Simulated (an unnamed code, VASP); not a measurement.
**One calculation of ZrH2, two programs**

Contents of INCAR:

```
PREC     = Accurate       # precision mode
ENCUT    = 520            # plane-wave cutoff, eV
EDIFF    = 1E-7           # SCF threshold, eV
ISMEAR   = -1             # smearing method
SIGMA    = 0.05           # smearing width, eV
LREAL    = F              # projectors in reciprocal space
LASPH    = T              # aspherical terms in the spheres
NELM     = 100            # most SCF steps
ALGO     = Normal         # electronic algorithm
ISIF     = 2              # what is computed and relaxed
LWAVE    = F              # write WAVECAR
LCHARG   = F              # write CHGCAR
GGA      = PS             # functional
NBANDS   = 14             # bands
```

Contents of KPOINTS:

```
Automatic mesh
0
Gamma
  10 10 10
```

The input POSCAR:

```
ZrH2
1.0
    0.0000000000      2.4092250000      2.4092250000
    2.4092250000      0.0000000000      2.4092250000
    2.4092250000      2.4092250000      0.0000000000
Zr H
1 2
Direct
    0.0000000000      0.0000000000      0.0000000000
    0.2500000000      0.2500000000      0.2500000000
    0.7500000000      0.7500000000      0.7500000000
```

input.yaml

```yaml
crystal:
  lattice:
    - [0.0, 2.409225, 2.409225]
    - [2.409225, 0.0, 2.409225]
    - [2.409225, 2.409225, 0.0]
  atoms:
    - { symbol: Zr, position: [0.0, 0.0, 0.0] }
    - { symbol: H, position: [0.25, 0.25, 0.25] }
    - { symbol: H, position: [0.75, 0.75, 0.75] }
hamiltonian:
  xc: pbesol
  pseudopotentials: { kind: paw }
kpoints:
  mp_grid: { grid: [10, 10, 10] }
scf:
  occupations: { method: fermi_dirac, width: 0.05 }
output:
  forces: true
  stress: true
  eigenvalues: true
```

The cell is a database's computed one.

Alike in both runs: task single point; functional PBEsol; k mesh 10 × 10 × 10; occupations fermi-dirac, width 0.05 eV; no spin polarisation.

|  | VASP | unnamed code |
| --- | --- | --- |
| version | VASP 6.6.1 | unnamed code |
| potentials or method | VASP PAW PBE potentials, release 64 (Zr_sv, H) | unnamed-code PAW |
| plane-wave cutoff (eV) | 520 | 420 |
| valence electrons in the cell | 14 | 14 |

```csv
,VASP,unnamed code,unnamed code less VASP
gap on the k mesh at the Fermi level (eV),none,none,-
pressure (GPa),-4.6,-4.6,-0.04
```

A gap of «none» marks a metal or a gap that the smearing closes.

Caveats: the PAW data sets were made with another functional, which shifts forces and pressure a little (VASP); the PAW data sets come from PBE, with cores solved anew for the run's functional, which leaves a small shift of forces and pressure (unnamed code).

Cost of the runs:

|  | VASP | unnamed code |
| --- | --- | --- |
| wall time | not given | 0.58 s |
| run on | 1 core | 2 threads |
| processor | Intel Xeon 6975P-C (Granite Rapids) | Arm Neoverse V2 |
| launch command | `mpirun -np 1 vasp_std > vasp.out` | `dft run input.yaml --threads 2 --pin off --max-ram 5632MiB --backend cpu --events-out ev --progress --plain --runs-dir out` |

Each time is that of a single run on a shared host, so it is rough. A run may also have computed things that aren't shown. The unnamed code was a development build. These times show the scale of the cost.
